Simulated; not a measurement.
Quadrupolar parameters in Ca2ZnP2H4O10

The cell is a Materials Project structure (computed, not necessarily an observed phase).

```yaml
crystal:
  lattice:
    - [5.56504, 0.00000, 0.00000]
    - [-1.87486, 5.45686, 0.00000]
    - [-0.87125, -2.46972, 6.35066]
  atoms:
    - { symbol: Ca, position: [0.14945, 0.29843, 0.76123] }
    - { symbol: Ca, position: [0.85055, 0.70157, 0.23877] }
    - { symbol: Zn, position: [0.50000, 0.00000, 0.00000] }
    - { symbol: H, position: [0.41804, 0.82788, 0.31237] }
    - { symbol: H, position: [0.58196, 0.17212, 0.68763] }
    - { symbol: H, position: [0.64194, 0.12696, 0.39642] }
    - { symbol: H, position: [0.35806, 0.87304, 0.60358] }
    - { symbol: P, position: [0.16642, 0.33927, 0.24400] }
    - { symbol: P, position: [0.83358, 0.66073, 0.75600] }
    - { symbol: O, position: [0.39309, 0.33994, 0.12901] }
    - { symbol: O, position: [0.60691, 0.66006, 0.87099] }
    - { symbol: O, position: [0.91128, 0.26282, 0.07103] }
    - { symbol: O, position: [0.08872, 0.73718, 0.92897] }
    - { symbol: O, position: [0.13306, 0.16205, 0.37421] }
    - { symbol: O, position: [0.86694, 0.83795, 0.62579] }
    - { symbol: O, position: [0.22621, 0.63090, 0.38498] }
    - { symbol: O, position: [0.77379, 0.36910, 0.61502] }
    - { symbol: O, position: [0.42934, 0.04910, 0.72250] }
    - { symbol: O, position: [0.57066, 0.95090, 0.27750] }
```

Sites (sets of like atoms) are named by element and the number of their first atom in this list.

All values are calculated (DFT, r2SCAN, plane waves and PAW, scalar-relativistic, 500 eV cutoff, Γ-centred 4×4×3 k-points, Fermi–Dirac smearing 0.02 eV), not measured.

V_zz is the principal component of the electric field gradient with the largest magnitude, η = (V_xx − V_yy)/V_zz and C_Q = eQV_zz/h. Directions are in the Cartesian axes of the cell vectors above, for the atom listed; none is given where the gradient is under 0.02 or η is above 0.95.

(1) What field gradients does the calculation give at each kind of site?

## Answers

(1) 

| site | first atom | first shell | V_zz (10²¹ V/m²) | η | direction of V_zz (x, y, z) |
| --- | --- | --- | --- | --- | --- |
| Ca | 1 | 8 O at 2.41–2.67 Å | 2.19 | 0.64 | -0.39 -0.63 0.67 |
| Zn | 3 | 6 O at 2.02–2.20 Å | -5.47 | 0.40 | 0.13 -0.46 0.88 |
| H4 | 4 | 1 O at 1.02 Å; also 1 O at 1.54 Å | 2.08 | 0.18 | 0.66 0.72 -0.19 |
| H6 | 6 | 1 O at 1.01 Å; also 1 O at 1.60 Å | 2.48 | 0.15 | -0.03 0.67 0.74 |
| P | 8 | 4 O at 1.53–1.57 Å | -1.98 | 0.49 | -0.02 0.84 -0.54 |
| O10 | 10 | 1 P at 1.57 Å, 1 Zn at 2.20 Å, angle 125°; also 2 Ca at 2.55–2.61 Å | 8.91 | 0.13 | 0.88 0.12 -0.46 |
| O12 | 12 | 1 P at 1.57 Å, 1 Zn at 2.19 Å, angle 135°; also 2 Ca at 2.60–2.67 Å | 9.04 | 0.19 | 0.78 0.00 0.63 |
| O14 | 14 | 1 P at 1.53 Å; also 2 Ca at 2.42–2.52 Å | 8.96 | 0.31 | 0.00 0.83 -0.56 |
| O16 | 16 | 1 P at 1.57 Å; also 2 H at 1.54–1.60 Å, 1 Ca at 2.41 Å | 9.01 | 0.18 | -0.19 0.83 0.52 |
| O18 | 18 | 2 H at 1.01–1.02 Å, 1 Zn at 2.02 Å; also 1 Ca at 2.43 Å | -10.47 | 0.77 | 0.84 -0.44 0.31 |

At H4 and H6 V_zz points along its bond to O (within 3°) in each case. At O10 and O12 V_zz points along the shorter of its two bonds, to P (within 6°) in each case. At O14 and O16 V_zz points along its bond to P (within 4°) in each case.

At this cell the r2SCAN pressure is -5 GPa, so with r2SCAN the cell would shrink if it were relaxed. The entry's cell may itself be off. The largest force is 0.6 eV/Å, so the atoms aren't at the calculated equilibrium and relaxing them would move these values. With these PAW files V_zz is typically within 2 to 3 % of all-electron values, but misses above 10 % occur on Zn. The lattice is static: at room temperature water may turn and average the couplings of its hydrogen.

Hardware: 1 thread of Arm Neoverse V2 (aarch64; 8 cores open to the job, memory cap 2.5 GiB, no GPU), a shared host with a load of 0.4 a core. Wall time 72 s, CPU time 72 s, peak memory 1.1 GiB.
